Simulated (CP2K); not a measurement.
## BaC2 under changes of volume

One of the cells (23.530 Å³/atom); the others are scaled copies at fixed shape and fractional positions:

```
Ba C
1.0
     4.78754    0.00000    0.00000
     0.73076    4.73144    0.00000
    -2.75915   -2.36572    3.11625
Ba C
1 2
Direct
  0.00000 0.00000 0.00000
  0.41299 0.41299 0.00000
  0.58701 0.58701 0.00000
```

The cell comes from a database or a generator and needn't be the stable form of this composition.

- Program: CP2K 2026.2
- Functional: PBEsol
- Potentials or basis: POTENTIAL_UZH Ba GTH-PBE-q10, C GTH-PBE-q4; TZVP-MOLOPT-PBE-GTH basis
- Density cutoff: 6123 eV
- k mesh: 9 × 9 × 9
- Occupations: fermi-dirac, width 0.05 eV
- Spin: no spin polarisation

| volume (Å³/atom) | energy over the lowest point (meV/atom) | pressure (GPa) | gap on the mesh (eV) | largest force (eV/Å) |
| --- | --- | --- | --- | --- |
| 22.118 | 8.42 | 3.0 | 1.36 | 2.195 |
| 22.589 | 1.97 | 1.4 | 1.41 | 1.542 |
| 23.059 | 0.00 | 0.0 | 1.47 | 0.928 |
| 23.530 | 2.07 | -1.3 | 1.52 | 0.351 |
| 24.000 | 7.79 | -2.5 | 1.56 | 0.192 |
| 24.471 | 16.79 | -3.6 | 1.60 | 0.703 |
| 24.942 | ? | ? | ? | ? |

Task: What does the run at 24.942 Å³/atom give?

Result: Energy over the lowest point 28.77 meV/atom; pressure -4.5 GPa; gap on the mesh 1.64 eV; largest force 1.185 eV/Å.

Worked out: A Birch-Murnaghan fit of order 3 (a polynomial in V^(-2/3)) to the other rows has its minimum at 23.04 Å³/atom with B0 = V·E''(V) = 68 GPa and B' = 4.1 at fixed shape and positions, which overstates the stiffness. It gives 28.77 meV/atom at 24.942 Å³/atom, against the run's 28.77, and -dE/dV = -4.5 GPa, against -4.5. A straight line through the other rows of the gap, of slope 2.4 eV per unit of ln V, extrapolates to 1.65 eV, against the run's 1.64.

Energies are extrapolated to zero smearing.

Caveats: the potentials were made for another functional, which shifts forces and pressure; spin-orbit coupling is left out, which moves the levels of the heavy elements; an odd mesh through Γ misses points on the zone boundary, where band edges often lie; the basis of atomic orbitals isn't converged, which shifts pressures, moduli and gaps.

Time and hardware: 7 timed runs behind this (PBEsol single point; inputs of 3 atoms) needed 67 to 88 s of wall time each (median 71 s), on one thread of Arm Neoverse V2. Launch command: `OMP_NUM_THREADS=1 cp2k.psmp -i bac2_eos.inp -o bac2_eos.out`. The hosts were shared with other jobs, which can slow a run.
